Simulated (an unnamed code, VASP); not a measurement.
ScAl: VASP beside the unnamed code

Contents of INCAR:

```
SYSTEM = ScAl
PREC = Accurate
ENCUT = 600
EDIFF = 1E-7
ISMEAR = -1
SIGMA = 0.05
LREAL = .FALSE.
LASPH = .TRUE.
NELM = 60
ALGO = Normal
ISIF = 3
LWAVE = .FALSE.
LCHARG = .FALSE.
GGA = CA
IBRION = 2
NSW = 60
EDIFFG = -0.02
```

The input KPOINTS:

```
regular mesh
0
G
  8 8 8
  0 0 0
```

POSCAR

```
ScAl
1.0
    3.3703489700      0.0000000000      0.0000000000
    0.0000000000      3.3703489700      0.0000000000
    0.0000000000      0.0000000000      3.3703489700
Sc Al
1 1
Direct
    0.5000000000      0.5000000000      0.5000000000
    0.0000000000      0.0000000000      0.0000000000
```

The input input.yaml:

```yaml
crystal:
  lattice:
    - [3.37034897, 0.0, 0.0]
    - [0.0, 3.37034897, 0.0]
    - [0.0, 0.0, 3.37034897]
  atoms:
    - { symbol: Sc, position: [0.5, 0.5, 0.5] }
    - { symbol: Al, position: [0.0, 0.0, 0.0] }
hamiltonian:
  xc: lda
  pseudopotentials: { kind: paw }
kpoints:
  mp_grid: { grid: [8, 8, 8] }
scf:
  occupations: { method: fermi_dirac, width: 0.05 }
output:
  forces: true
  stress: true
  eigenvalues: true
relax:
  f_tol: 0.01
  max_steps: 40
  cell: { stress_tol: 0.05 }
```

The cell comes from a database or a generator and needn't be the stable form of this composition.

Alike in both runs: task relaxation of cell and atoms; functional LDA; k mesh 8 × 8 × 8; occupations fermi-dirac, width 0.05 eV; no spin polarisation.

|  | VASP | unnamed code |
| --- | --- | --- |
| version | VASP 6.6.1 | unnamed code |
| potentials or method | VASP PAW LDA potentials, release 64 (Sc_sv, Al) | unnamed-code PAW |
| plane-wave cutoff (eV) | 600 | 420 |
| valence electrons in the cell | 14 | 14 |

VASP gave:

```
gap on the k mesh at the Fermi level, each at its own relaxed structure (eV) : none
relaxed volume (Å³/atom)                                                     : 18.14
relaxed cell length with the largest relative difference (Å)                 : 3.311
energy change over the relaxation (meV/atom)                                 : -14
```

Q: Estimate the unnamed code's values.

A: gap on the k mesh at the Fermi level, each at its own relaxed structure (eV): none; relaxed volume (Å³/atom): 18.10; relaxed cell length with the largest relative difference (Å): 3.308; energy change over the relaxation (meV/atom): -15.

A gap of «none» marks a metal or a gap that the smearing closes.

Caveats: the plane-wave basis is chosen anew once the cell has moved, so the energies of steps on either side of that aren't comparable (unnamed code); the PAW data sets come from PBE, with cores solved anew for the run's functional, which leaves a small shift of forces and pressure (unnamed code).

How long it took:

|  | VASP | unnamed code |
| --- | --- | --- |
| wall time | not given | 3.2 s |
| run on | 1 core | 2 threads |
| processor | Intel Xeon Platinum 8488C (Sapphire Rapids) | Arm Neoverse V1 |
| launch command | `mpirun -np 1 vasp_std > vasp.out` | `dft run input.yaml --threads 2 --pin off --max-ram 5632MiB --backend cpu --events-out ev --progress --plain --runs-dir out` |

Each run was timed once on a shared host, so it is rough. The unnamed code's time covers its whole relaxation, of 5 steps. The unnamed code was a development build.
